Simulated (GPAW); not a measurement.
# Ru (P6_3/mmc) in GPAW: relaxation of cell and atoms with LDA

Aim: the relaxation of cell and atoms of Ru with LDA.

All numbers are computed with GPAW 26.7.0; they aren't measurements. Logs are shortened: lines on timing, memory, paths and dates and some standing lists are left out, and cuts for length are marked. The log counts tension as positive stress, the text compression.

## (1) Starting point

The structure is hexagonal, space group P6_3/mmc (No. 194). The conventional cell has a = 2.706 Å, b = 2.706 Å, c = 4.282 Å, α = 90.00°, β = 90.00°, γ = 120.00°. Ru (site symmetry -6m2) has 12 Ru at 2.65 to 2.71 Å as nearest neighbours.

## (2) Relaxation of cell and atoms, LDA

Input file run.py:

```python
from ase.filters import FrechetCellFilter
from ase.io import read, write
from ase.optimize import BFGS
from gpaw import GPAW, PW

atoms = read('Ru.xyz')

calc = GPAW(mode=PW(600),
            xc='LDA',
            kpts={'size': (11, 11, 6), 'gamma': True},
            occupations={'name': 'fermi-dirac', 'width': 0.05},
            nbands=29,
            convergence={'density': 1e-05, 'forces': 0.0001},
            maxiter=150,
            txt='gpaw.txt')
atoms.calc = calc
opt = BFGS(FrechetCellFilter(atoms), trajectory='relax.traj', logfile='-')
done = opt.run(fmax=0.02, steps=100)
calc.write('gs.gpw')
write('result.traj', atoms)
print('Converged:', done)
print('Cell:', atoms.cell.cellpar().round(4))
print('Volume:', round(atoms.get_volume(), 4))
print(atoms.get_scaled_positions().round(5))
```

Input file Ru.xyz:

```xyz
2
Lattice="2.7058000000 0.0000000000 0.0000000000 -1.3529000000 2.3432915376 0.0000000000 0.0000000000 0.0000000000 4.2819000000" Properties=species:S:1:pos:R:3 pbc="T T T"
Ru     1.3529000001      0.7810971791      3.2114250000
Ru    -0.0000000001      1.5621943585      1.0704750000
```

Potentials or basis: the program's PAW data sets (release 1.2.1) made for this functional, pw.

Run with:

```sh
$ OMP_NUM_THREADS=1 python run.py
```

gpaw.txt:

```text
__  _  _
 | _ |_)|_||  |
 |__||  | ||/\| - 26.7.0

Input parameters:
  mode=PW(ecut=600.0),
  convergence={'density': 1e-05, 'forces': 0.0001},
  kpts=MonkhorstPack(size=(11, 11, 6), gamma=True),
  maxiter=150,
  nbands=29,
  occupations=Occupations(name='fermi-dirac', width=0.05),
  xc=XC(name='LDA')

Diagonalizing LCAO Hamiltonian
Converting LCAO to pw mode

          Ru

        Ru

Atoms  # Å, Bohr magnetons
|   | symbol |         x |        y |        z |    initial magnetic moments |
|---|--------|-----------|----------|----------|-----------------------------|
| 0 |     Ru |  1.352900 | 0.781097 | 3.211425 | ( 0.0000,  0.0000,  0.0000) |
| 1 |     Ru | -0.000000 | 1.562194 | 1.070475 | ( 0.0000,  0.0000,  0.0000) |

Unit cell  # Å
| periodic |         x |        y |        z |  lengths |     angles |
|----------|-----------|----------|----------|----------|------------|
|      yes |  2.705800 | 0.000000 | 0.000000 | 2.705800 |  90.000000 |
|      yes | -1.352900 | 2.343292 | 0.000000 | 2.705800 |  90.000000 |
|      yes |  0.000000 | 0.000000 | 4.281900 | 4.281900 | 120.000000 |

Number of symmetries: 12
Symmetry operations  # r_c * U_cc + t_c -> r_c
|    | kind |            matrix            |
|----|------|------------------------------|
|  0 |  σ   |  1, 1, 0,  0,-1, 0,  0, 0, 1 |
|  1 |  S6  |  1, 1, 0, -1, 0, 0,  0, 0,-1 |
|  2 |  E   |  1, 0, 0,  0, 1, 0,  0, 0, 1 |
|  3 |  C2  |  1, 0, 0, -1,-1, 0,  0, 0,-1 |
|  4 |  C2  |  0, 1, 0,  1, 0, 0,  0, 0,-1 |
|  5 |  C3  |  0, 1, 0, -1,-1, 0,  0, 0, 1 |
|  6 |  S6  |  0,-1, 0,  1, 1, 0,  0, 0,-1 |
|  7 |  σ   |  0,-1, 0, -1, 0, 0,  0, 0, 1 |
|  8 |  σ   | -1, 0, 0,  1, 1, 0,  0, 0, 1 |
[... 113 lines left out ...]
SCF iterations
|iter     | |      energy | eigst |  dens |force |
|---------|-|-------------|-------|-------|------|
|iter:   1| |  -23.769439 | +0.20 |       |      |
|iter:   2| |  -23.385839 | -2.60 | -1.06 |      |
|iter:   3| |  -21.948870 | -1.58 | -1.11 |      |
|iter:   4| |  -21.937066 | -4.15 | -2.13 |      |
|iter:   5| |  -21.932617 | -4.21 | -2.40 |      |
|iter:   6| |  -21.932634c| -6.64 | -3.63 |      |
|iter:   7| |  -21.932638c| -7.07 | -3.91 |      |
|iter:   8| |  -21.932638c| -7.81c| -4.76 |      |
|iter:   9| |  -21.932638c| -8.56c| -5.29c|      |
|iter:  10| |  -21.932638c| -9.42c| -5.92c|-3.57 |
|iter:  11| |  -21.932638c|-10.22c| -6.43c|-4.70c|

Converged in 11 steps
Energy contributions relative to reference atoms: (reference = -246246.829911)

Energy contributions:
  Kinetic:          -9.959702
  Coulomb:           2.360240
  Zero:             -0.459322
  External:          0.000000
  Xc:              -13.865425
  Entropy:          -0.016858
  Spinorbit:         0.000000
  ----------------------------
  Free energy:     -21.941067
  Extrapolated:    -21.932638
[... 289 lines left out ...]
|  5 |  C3  |  0, 1, 0, -1,-1, 0,  0, 0, 1 |
|  6 |  S6  |  0,-1, 0,  1, 1, 0,  0, 0,-1 |
|  7 |  σ   |  0,-1, 0, -1, 0, 0,  0, 0, 1 |
|  8 |  σ   | -1, 0, 0,  1, 1, 0,  0, 0, 1 |
[... 113 lines left out ...]
SCF iterations
|iter     | |      energy | eigst |  dens |force |
|---------|-|-------------|-------|-------|------|
|iter:   1| |  -22.004933 | -2.06 |       |      |
|iter:   2| |  -21.998766 | -4.69 | -1.97 |      |
|iter:   3| |  -21.979031 | -3.49 | -2.03 |      |
|iter:   4| |  -21.979848 | -5.23 | -2.99 |      |
|iter:   5| |  -21.980263c| -5.36 | -3.22 |      |
|iter:   6| |  -21.980266c| -7.77c| -4.12 |      |
|iter:   7| |  -21.980266c| -8.15c| -4.40 |      |
|iter:   8| |  -21.980266c| -8.74c| -5.36c|      |
|iter:   9| |  -21.980266c| -9.75c| -6.02c|-3.63 |
|iter:  10| |  -21.980266c|-10.44c| -6.39c|-4.28c|

Converged in 10 steps
Energy contributions relative to reference atoms: (reference = -246246.829911)

Energy contributions:
  Kinetic:          -0.363017
  Coulomb:          -5.465425
  Zero:             -0.520188
  External:          0.000000
  Xc:              -15.623732
  Entropy:          -0.015808
  Spinorbit:         0.000000
  ----------------------------
  Free energy:     -21.988170
  Extrapolated:    -21.980266
[... 28 lines left out ...]
No gap
No difference between direct/indirect transitions

Stress tensor  # eV/Ang^3
|         x |         y |         z |
|-----------|-----------|-----------|
| -0.001615 | -0.000000 |  0.000000 |
| -0.000000 | -0.001615 |  0.000000 |
|  0.000000 |  0.000000 | -0.003579 |

Forces  # eV/Ang
|        x |        y |        z |
|----------|----------|----------|
|  0.00000 | -0.00000 | -0.00000 |  # Ru   0
| -0.00000 |  0.00000 |  0.00000 |  # Ru   1
[... 7 lines left out ...]
Atoms  # Å, Bohr magnetons
|   | symbol |         x |        y |        z |    initial magnetic moments |
|---|--------|-----------|----------|----------|-----------------------------|
| 0 |     Ru |  1.334461 | 0.770452 | 3.165652 | ( 0.0000,  0.0000,  0.0000) |
| 1 |     Ru | -0.000000 | 1.540903 | 1.055217 | ( 0.0000,  0.0000,  0.0000) |

Unit cell  # Å
| periodic |         x |        y |         z |  lengths |     angles |
|----------|-----------|----------|-----------|----------|------------|
|      yes |  2.668923 | 0.000000 | -0.000000 | 2.668923 |  90.000000 |
|      yes | -1.334461 | 2.311355 |  0.000000 | 2.668923 |  90.000000 |
|      yes |  0.000000 | 0.000000 |  4.220869 | 4.220869 | 120.000000 |

Number of symmetries: 12
Symmetry operations  # r_c * U_cc + t_c -> r_c
|    | kind |            matrix            |
|----|------|------------------------------|
|  0 |  σ   |  1, 1, 0,  0,-1, 0,  0, 0, 1 |
|  1 |  S6  |  1, 1, 0, -1, 0, 0,  0, 0,-1 |
|  2 |  E   |  1, 0, 0,  0, 1, 0,  0, 0, 1 |
|  3 |  C2  |  1, 0, 0, -1,-1, 0,  0, 0,-1 |
|  4 |  C2  |  0, 1, 0,  1, 0, 0,  0, 0,-1 |
|  5 |  C3  |  0, 1, 0, -1,-1, 0,  0, 0, 1 |
|  6 |  S6  |  0,-1, 0,  1, 1, 0,  0, 0,-1 |
|  7 |  σ   |  0,-1, 0, -1, 0, 0,  0, 0, 1 |
|  8 |  σ   | -1, 0, 0,  1, 1, 0,  0, 0, 1 |
[... 113 lines left out ...]
SCF iterations
|iter     | |      energy | eigst |  dens |force |
|---------|-|-------------|-------|-------|------|
|iter:   1| |  -21.980441 | -4.12 |       |      |
|iter:   2| |  -21.980420 | -6.94 | -3.22 |      |
|iter:   3| |  -21.980350c| -5.99 | -3.27 |      |
|iter:   4| |  -21.980351c| -7.64c| -4.16 |      |
|iter:   5| |  -21.980352c| -7.81c| -4.41 |      |
|iter:   6| |  -21.980352c| -8.72c| -5.29c|      |
|iter:   7| |  -21.980352c| -9.17c| -5.64c|-4.83c|

Converged in 7 steps
Energy contributions relative to reference atoms: (reference = -246246.829911)

Energy contributions:
  Kinetic:          -0.606507
  Coulomb:          -5.266885
  Zero:             -0.518743
  External:          0.000000
  Xc:              -15.580300
  Entropy:          -0.015833
  Spinorbit:         0.000000
  ----------------------------
  Free energy:     -21.988269
  Extrapolated:    -21.980352
[... 28 lines left out ...]
No gap
No difference between direct/indirect transitions

Stress tensor  # eV/Ang^3
|         x |         y |         z |
|-----------|-----------|-----------|
|  0.000477 | -0.000000 |  0.000000 |
| -0.000000 |  0.000477 |  0.000000 |
|  0.000000 |  0.000000 | -0.000798 |

Forces  # eV/Ang
|        x |        y |        z |
|----------|----------|----------|
| -0.00000 | -0.00000 |  0.00000 |  # Ru   0
|  0.00000 |  0.00000 | -0.00000 |  # Ru   1

# Writing to gs.gpw (mode='')
```

stdout:

```text
Step          Energy          fmax
BFGS:    0      -21.941067        1.222173
BFGS:    1      -21.981005        0.497159
BFGS:    2      -21.988170        0.046552
BFGS:    3      -21.988269        0.010386
Converged: True
Cell: [  2.6689   2.6689   4.2209  90.      90.     120.    ]
Volume: 26.0378
[[0.66667 0.33333 0.75   ]
 [0.33333 0.66667 0.25   ]]
```

Run time: 2 min. Hardware: 1 thread of Arm Neoverse V1, shared host; peak memory 0.25 GiB.

Results:

| Item | Value |
| --- | --- |
| Free energy | -21.9883 eV |
| Relaxed volume | 13.02 Å³/atom |
| Relaxed cell | a = 2.669 Å, b = 2.669 Å, c = 4.221 Å, α = 90.00°, β = 90.00°, γ = 120.00° |
| Space group after relaxing (to 0.05 Å) | P6_3/mmc (No. 194) |
| Energy gained by relaxing | 23.9 meV/atom |
| Ionic steps | 4 |
| Pressure after relaxing | 0.0 GPa |
| Band gap on the k mesh | none (metal or under the smearing width) |

The path:
| step | energy change (eV) | largest force (eV/Å) | pressure (GPa) | volume (Å³) |
| --- | --- | --- | --- | --- |
| 1 | 0.0000 | 0.0000 | -13.77 | 27.15 |
| 2 | -0.0402 | 0.0000 | -5.88 | 26.48 |
| 3 | -0.0476 | 0.0000 | 0.36 | 26.01 |
| 4 | -0.0477 | 0.0000 | -0.01 | 26.04 |

Final structure:
```yaml
crystal:
  lattice:
    - [2.66892, 0.00000, 0.00000]
    - [-1.33446, 2.31135, 0.00000]
    - [0.00000, 0.00000, 4.22087]
  atoms:
    - { symbol: Ru, position: [0.66667, 0.33333, 0.75000] }
    - { symbol: Ru, position: [0.33333, 0.66667, 0.25000] }
```

Caveat: the real-space grid changes only in steps as the cell moves.
